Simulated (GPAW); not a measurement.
# Al (Fm-3m) in GPAW: a series of runs

The runs below take Al through equation of state, with mBEEF, PBEsol.

Program: GPAW 26.7.0. These are calculated values, not measurements. Logs are shortened: lines on timing, memory, paths and dates and some standing lists are left out, and cuts for length are marked. The log counts tension as positive stress, the text compression.

**Experimental background.**

From “The interpretation of polycrystalline coherent inelastic neutron scattering from aluminium”, 2013, pmc:3831299, for a bulk crystal of Al: bulk modulus 76.9 GPa.

How close the calculation comes is told below.

## (1) Starting point

Symmetry: Fm-3m, No. 225, cubic system. The conventional cell has a = 4.050 Å, b = 4.050 Å, c = 4.050 Å, α = 90.00°, β = 90.00°, γ = 90.00°. Around Al (site symmetry m-3m) lie 12 Al at 2.86 Å.

## (2) Equation of state, mBEEF

run.py

```python
from ase.eos import EquationOfState
from ase.io import Trajectory, read
from ase.units import GPa
from gpaw import GPAW, PW

atoms = read('Al.xyz')

traj = Trajectory('eos.traj', 'w')
volumes, energies = [], []
for x in [0.94, 0.96, 0.98, 1.0, 1.02, 1.04, 1.06]:
    a = atoms.copy()
    a.set_cell(atoms.cell * x**(1 / 3), scale_atoms=True)
    calc = GPAW(mode=PW(600),
                xc='mBEEF',
                kpts={'size': (11, 11, 11), 'gamma': True},
                occupations={'name': 'fermi-dirac', 'width': 0.05},
                nbands=7,
                convergence={'density': 1e-05, 'energy': 1e-05},
                maxiter=150,
                txt=f'eos-{x:.2f}.txt')
    a.calc = calc
    energies.append(a.get_potential_energy(force_consistent=True))
    volumes.append(a.get_volume())
    p = -a.get_stress()[:3].mean() / GPa
    calc.write(f'eos-{x:.2f}.gpw')
    traj.write(a)
    print(f'{x:.2f} {volumes[-1]:10.4f} A^3 {energies[-1]:14.6f} eV {p:9.3f} GPa', flush=True)

v0, e0, B = EquationOfState(volumes, energies, eos='birchmurnaghan').fit()
print(f'V0 = {v0:.4f} A^3, E0 = {e0:.6f} eV, B0 = {B / GPa:.2f} GPa')
```

Al.xyz

```xyz
1
Lattice="0.0000000000 2.0248050000 2.0248050000 2.0248050000 0.0000000000 2.0248050000 2.0248050000 2.0248050000 0.0000000000" Properties=species:S:1:pos:R:3 pbc="T T T"
Al     0.0000000000      0.0000000000      0.0000000000
```

Potentials or basis: GPAW PAW data sets (gpaw-data 1.2.1), pw.

Launch:

```bash
OMP_NUM_THREADS=1 python run.py
```

Log:

```text
__  _  _
 | _ |_)|_||  |
 |__||  | ||/\| - 26.7.0

Input parameters:
  mode=PW(ecut=600.0),
  convergence={'density': 1e-05, 'energy': 1e-05},
  kpts=MonkhorstPack(size=(11, 11, 11), gamma=True),
  maxiter=150,
  nbands=7,
  occupations=Occupations(name='fermi-dirac', width=0.05),
  xc=XC(name='mBEEF')

Diagonalizing LCAO Hamiltonian
Converting LCAO to pw mode

       Al

Atoms  # Å, Bohr magnetons
|   | symbol |        x |        y |        z |    initial magnetic moments |
|---|--------|----------|----------|----------|-----------------------------|
| 0 |     Al | 0.000000 | 0.000000 | 0.000000 | ( 0.0000,  0.0000,  0.0000) |

Unit cell  # Å
| periodic |        x |        y |        z |  lengths |    angles |
|----------|----------|----------|----------|----------|-----------|
|      yes | 0.000000 | 1.983471 | 1.983471 | 2.805051 | 60.000000 |
|      yes | 1.983471 | 0.000000 | 1.983471 | 2.805051 | 60.000000 |
|      yes | 1.983471 | 1.983471 | 0.000000 | 2.805051 | 60.000000 |

Number of symmetries: 48
Symmetry operations  # r_c * U_cc + t_c -> r_c
|    | kind |            matrix            |
|----|------|------------------------------|
|  0 |  σ   |  1, 0, 0,  1, 0,-1,  1,-1, 0 |
|  1 |  C2  |  1, 0, 0,  1,-1, 0,  1, 0,-1 |
|  2 |  E   |  1, 0, 0,  0, 1, 0,  0, 0, 1 |
|  3 |  σ   |  1, 0, 0,  0, 0, 1,  0, 1, 0 |
|  4 |  C4  |  1, 0,-1,  1, 0, 0,  1,-1, 0 |
|  5 |  S6  |  1, 0,-1,  1,-1, 0,  1, 0, 0 |
|  6 |  σ   |  1, 0,-1,  0, 1,-1,  0, 0,-1 |
|  7 |  C3  |  1, 0,-1,  0, 0,-1,  0, 1,-1 |
|  8 |  S6  |  1,-1, 0,  1, 0, 0,  1, 0,-1 |
|  9 |  C4  |  1,-1, 0,  1, 0,-1,  1, 0, 0 |
| 10 |  C3  |  1,-1, 0,  0,-1, 1,  0,-1, 0 |
| 11 |  σ   |  1,-1, 0,  0,-1, 0,  0,-1, 1 |
| 12 |  σ   |  0, 1, 0,  1, 0, 0,  0, 0, 1 |
| 13 |  C4  |  0, 1, 0,  0, 1,-1, -1, 1, 0 |
| 14 |  C3  |  0, 1, 0,  0, 0, 1,  1, 0, 0 |
| 15 |  S6  |  0, 1, 0, -1, 1, 0,  0, 1,-1 |
| 16 |  C2  |  0, 1,-1,  1, 0,-1,  0, 0,-1 |
| 17 |  σ   |  0, 1,-1,  0, 1, 0, -1, 1, 0 |
| 18 |  S4  |  0, 1,-1,  0, 0,-1,  1, 0,-1 |
| 19 |  C4  |  0, 1,-1, -1, 1, 0,  0, 1, 0 |
| 20 |  C3  |  0, 0, 1,  1, 0, 0,  0, 1, 0 |
| 21 |  σ   |  0, 0, 1,  0, 1, 0,  1, 0, 0 |
| 22 |  S6  |  0, 0, 1,  0,-1, 1, -1, 0, 1 |
| 23 |  C4  |  0, 0, 1, -1, 0, 1,  0,-1, 1 |
| 24 |  S4  |  0, 0,-1,  1, 0,-1,  0, 1,-1 |
| 25 |  C3  |  0, 0,-1,  0, 1,-1,  1, 0,-1 |
| 26 |  C2  |  0, 0,-1,  0,-1, 0, -1, 0, 0 |
| 27 |  S6  |  0, 0,-1, -1, 0, 0,  0,-1, 0 |
| 28 |  S4  |  0,-1, 1,  1,-1, 0,  0,-1, 0 |
| 29 |  C4  |  0,-1, 1,  0, 0, 1, -1, 0, 1 |
| 30 |  C2  |  0,-1, 1,  0,-1, 0,  1,-1, 0 |
| 31 |  σ   |  0,-1, 1, -1, 0, 1,  0, 0, 1 |
| 32 |  C3  |  0,-1, 0,  1,-1, 0,  0,-1, 1 |
| 33 |  S6  |  0,-1, 0,  0, 0,-1, -1, 0, 0 |
| 34 |  S4  |  0,-1, 0,  0,-1, 1,  1,-1, 0 |
| 35 |  C2  |  0,-1, 0, -1, 0, 0,  0, 0,-1 |
| 36 |  C2  | -1, 1, 0,  0, 1, 0,  0, 1,-1 |
| 37 |  S6  | -1, 1, 0,  0, 1,-1,  0, 1, 0 |
| 38 |  S4  | -1, 1, 0, -1, 0, 1, -1, 0, 0 |
| 39 |  C3  | -1, 1, 0, -1, 0, 0, -1, 0, 1 |
| 40 |  S6  | -1, 0, 1,  0, 0, 1,  0,-1, 1 |
| 41 |  C2  | -1, 0, 1,  0,-1, 1,  0, 0, 1 |
| 42 |  C3  | -1, 0, 1, -1, 1, 0, -1, 0, 0 |
| 43 |  S4  | -1, 0, 1, -1, 0, 0, -1, 1, 0 |
| 44 |  C2  | -1, 0, 0,  0, 0,-1,  0,-1, 0 |
| 45 |  i   | -1, 0, 0,  0,-1, 0,  0, 0,-1 |
| 46 |  σ   | -1, 0, 0, -1, 1, 0, -1, 0, 1 |
| 47 |  C2  | -1, 0, 0, -1, 0, 1, -1, 1, 0 |

BZ-sampling:
  Number of BZ points: 1331
  Number of IBZ points: 56

  Monkhorst-Pack size: [11, 11, 11]
  Monkhorst-Pack shift: [0, 0, 0]

K-points  # in reciprocal-cell coordinates
|     |                                coordinates |     weight |
|-----|--------------------------------------------|------------|
|   0 | (  0.00000000,   0.00000000,   0.00000000) | 0.00075131 |
|   1 | (  0.09090909,   0.09090909,   0.00000000) | 0.00450789 |
|   2 | (  0.09090909,   0.09090909,   0.09090909) | 0.00601052 |
|   3 | (  0.18181818,   0.09090909,   0.09090909) | 0.00901578 |
|   4 | (  0.18181818,   0.18181818,   0.00000000) | 0.00450789 |
|   5 | (  0.18181818,   0.18181818,   0.09090909) | 0.01803156 |
|   6 | (  0.18181818,   0.18181818,   0.18181818) | 0.00601052 |
|   7 | (  0.27272727,   0.18181818,   0.09090909) | 0.01803156 |
|   8 | (  0.27272727,   0.18181818,   0.18181818) | 0.01803156 |
|   9 | (  0.27272727,   0.27272727,   0.00000000) | 0.00450789 |
| ... |                                            |            |
|  55 | (  0.45454545,   0.45454545,   0.45454545) | 0.00601052 |

Plane wave coefficients: 534
Cutoff: 600.0 eV

Spin-components: 1 (collinear spins)
Bands:           7
Projectors:      5
Spin-degeneracy: 2
Datatype:        complex128

Parallelization:
  kpt:    1
  domain: 1
  band:   1

Density:
  Valence electrons: 3.0
  Components: 1
  Grid points: [16 16 16]
  Charge: 0.0  # |e|

Potential:
  Grid points: [16 16 16]

species:
  Al:
    name:    Aluminium
    Z:       13.0
    valence: 3
    core:    10
    charge:  0.0  # [|e|]
    compensation charges:
      type: gauss
      rc: 0.34  # [Å]
      lmax: 2
    cutoffs:
      filter: 1.91  # [Å]
      core: 2.36  # [Å]
    projectors
    | kind |    occ | energy [eV] | rcut [Å] |
    |------|--------|-------------|----------|
    |   3s |  2.000 |      -7.753 |    1.085 |
    |   3p |  1.000 |      -2.712 |    1.085 |
    |    s |        |      19.459 |    1.085 |
    |    p |        |      24.499 |    1.085 |
    |    d |        |       0.000 |    1.085 |

    Using partial waves for Al as LCAO basis

Reference energy: -6603.423265  # eV

eigensolver:
  PPCG
  Converge bands: occupied
  niter=2

density mixing:
  MSR1-Mixer
  Pratt-step length: 0.05
  Maximum mixing coefficient: 0.75
  Old densities: 10
  SVD Regularization: 0.005
  Good broyden scale: 1.0
  Trust region scale: 1.0
  Backstep threshold: 4.0
  History deletion threshold: 6.0
  Fourier metric: weight=20.0, sigma=0.015

occupation numbers:
  Fermi-Dirac:
    width: 0.0500  # eV

poisson solver:
  ecut: 4800.0  # eV

xc functional:
  name: mBEEF with 2 nearest neighbor stencil

convergence criteria:
- Maximum integral of absolute [dens]ity change: 1e-05 electrons / valence electron
- Maximum [total energy] change in last 3 cyles: 1e-05 eV / valence electron
- Maximum integral of absolute [eigenst]ate change: 4e-08 eV^2 / valence electron
maximum number of iterations: 150

SCF iterations
|iter     | |      energy | eigst |  dens |
|---------|-|-------------|-------|-------|
|iter:   1| |  -22.776467 | -0.22 |       |
|iter:   2| |  -22.116596 | -2.66 | -0.98 |
|iter:   3| |  -22.145148 | -2.59 | -0.99 |
|iter:   4| |  -22.133509 | -3.63 | -1.22 |
|iter:   5| |  -22.136046 | -3.67 | -1.52 |
|iter:   6| |  -22.136604 | -4.91 | -2.43 |
|iter:   7| |  -22.136754 | -4.66 | -2.83 |
|iter:   8| |  -22.136752 | -6.34 | -2.73 |
|iter:   9| |  -22.136752c| -6.67 | -3.50 |
|iter:  10| |  -22.136751c| -7.42c| -4.07 |
|iter:  11| |  -22.136750c| -7.73c| -3.95 |
|iter:  12| |  -22.136749c| -8.64c| -5.32c|

Converged in 12 steps
Energy contributions relative to reference atoms: (reference = -6603.423265)

Energy contributions:
  Kinetic:           3.977207
  Coulomb:          -1.665150
  Zero:             -0.015516
  External:          0.000000
  Xc:              -24.431258
  Entropy:          -0.004064
  Spinorbit:         0.000000
  ----------------------------
  Free energy:     -22.138781
  Extrapolated:    -22.136749

dipole moment: (-6.787650, -6.787650, -6.787650)  # |e|*Ang

Fermi level: 7.470
Eigenvalues  # (at kpt = [0.000, 0.000, 0.000])
| band index |      eig [eV] | occ [0-2] |
|------------|---------------|-----------|
|          0 |        -4.429 |     2.000 |
|          1 |        20.947 |     0.000 |
|          2 |        20.947 |     0.000 |
|          3 |        20.947 |     0.000 |
|          4 |        22.895 |     0.000 |
|          5 |        22.895 |     0.000 |
|          6 |        22.895 |     0.000 |

No gap
No difference between direct/indirect transitions

Stress tensor  # eV/Ang^3
|         x |         y |         z |
|-----------|-----------|-----------|
| -0.015448 |  0.000000 |  0.000000 |
|  0.000000 | -0.015448 | -0.000000 |
|  0.000000 | -0.000000 | -0.015448 |

# Writing to eos-0.94.gpw (mode='')
```

stdout:

```text
0.94    15.6066 A^3     -22.138781 eV     2.475 GPa
0.96    15.9386 A^3     -22.141968 eV     0.616 GPa
0.98    16.2707 A^3     -22.141495 eV    -1.074 GPa
1.00    16.6027 A^3     -22.137674 eV    -2.600 GPa
1.02    16.9348 A^3     -22.131004 eV    -3.964 GPa
1.04    17.2668 A^3     -22.121508 eV    -5.191 GPa
1.06    17.5989 A^3     -22.109651 eV    -6.286 GPa
V0 = 16.0581 A^3, E0 = -22.142190 eV, B0 = 82.03 GPa
```

eos-0.98.txt:

```text
SCF iterations
|iter     | |      energy | eigst |  dens |
|---------|-|-------------|-------|-------|
|iter:   1| |  -22.718690 | -0.22 |       |
|iter:   2| |  -22.131372 | -2.64 | -0.97 |
|iter:   3| |  -22.146669 | -2.75 | -0.98 |
|iter:   4| |  -22.138440 | -3.62 | -1.31 |
|iter:   5| |  -22.139314 | -3.91 | -1.62 |
|iter:   6| |  -22.139540 | -5.37 | -2.55 |
[... 32 lines left out ...]
|          4 |        21.855 |     0.000 |
|          5 |        21.855 |     0.000 |
|          6 |        21.855 |     0.000 |

No gap
No difference between direct/indirect transitions

Stress tensor  # eV/Ang^3
|         x |         y |         z |
|-----------|-----------|-----------|
|  0.006706 | -0.000000 | -0.000000 |
| -0.000000 |  0.006706 | -0.000000 |
| -0.000000 | -0.000000 |  0.006706 |

# Writing to eos-0.98.gpw (mode='')
```

Run time: 1.8 min. Hardware: 1 thread of Intel Xeon Platinum 8488C (Sapphire Rapids), shared host; peak memory 0.34 GiB.

Results:

```
Equilibrium volume : 16.06 Å³/atom (rough: see the caveat)
Bulk modulus       : 82 GPa (rough)
```

Energy against volume, from the lowest point:
```
volume (Å³/atom)  energy (meV/atom)
          15.607               3.19
          15.939               0.00
          16.271               0.47
          16.603               4.29
          16.935              10.96
          17.267              20.46
          17.599              32.32
```

Caveat: the PAW data sets were made with another functional, which shifts forces and pressure a little.

## (3) Equation of state, PBEsol

Edit run.py of step 2 so:

```diff
@@ -1,7 +1,15 @@
 from ase.eos import EquationOfState
-from ase.io import Trajectory, read
+from ase.io import Trajectory
+from ase.spacegroup import crystal
 from ase.units import GPa
-from gpaw import GPAW, PW
+from gpaw import GPAW, PW, setup_paths
 
-atoms = read('Al.xyz')
+setup_paths.insert(0, '.')
+
+# Al 4a
+atoms = crystal(['Al'],
+                basis=[[0.0, 0.0, 0.0]],
+                spacegroup=225, setting=1,  # Fm-3m
+                cellpar=[4.04961, 4.04961, 4.04961, 90.0, 90.0, 90.0],
+                primitive_cell=True)
 
@@ -13,3 +21,3 @@
     calc = GPAW(mode=PW(600),
-                xc='mBEEF',
+                xc='PBEsol',
                 kpts={'size': (11, 11, 11), 'gamma': True},
```

Potentials or basis: PAW data sets generated in the run's folder for this functional, pw.

Launch:

```bash
gpaw-setup -f PBEsol Al
OMP_NUM_THREADS=1 python run.py
```

Wall time 28 s (1 thread of Intel Xeon Platinum 8488C (Sapphire Rapids), shared host); peak memory 0.16 GiB.

Results (log left out):

* Equilibrium volume: 16.24 Å³/atom
* Bulk modulus: 84 GPa
* Pressure derivative of the bulk modulus: 4.5

Energy against volume, from the lowest point:
```tsv
volume (Å³/atom)	energy (meV/atom)
15.607	6.84
15.939	1.46
16.271	0.00
16.603	2.05
16.935	7.23
17.267	15.23
17.599	25.73
```

## (4) Comparison with measurements

Step 3. A measured bulk modulus of Al is 76.9 GPa (quoted in “The interpretation of polycrystalline coherent inelastic neutron scattering from aluminium”, 2013, pmc:3831299); the calculated 84 GPa misses it by +8.7 %. The fit is for a static lattice scaled at fixed shape and fixed fractional positions. The cell as given is a measured one (16.60 Å³/atom); PBEsol puts the equilibrium volume -2.2 % from it, thermal expansion not counted.
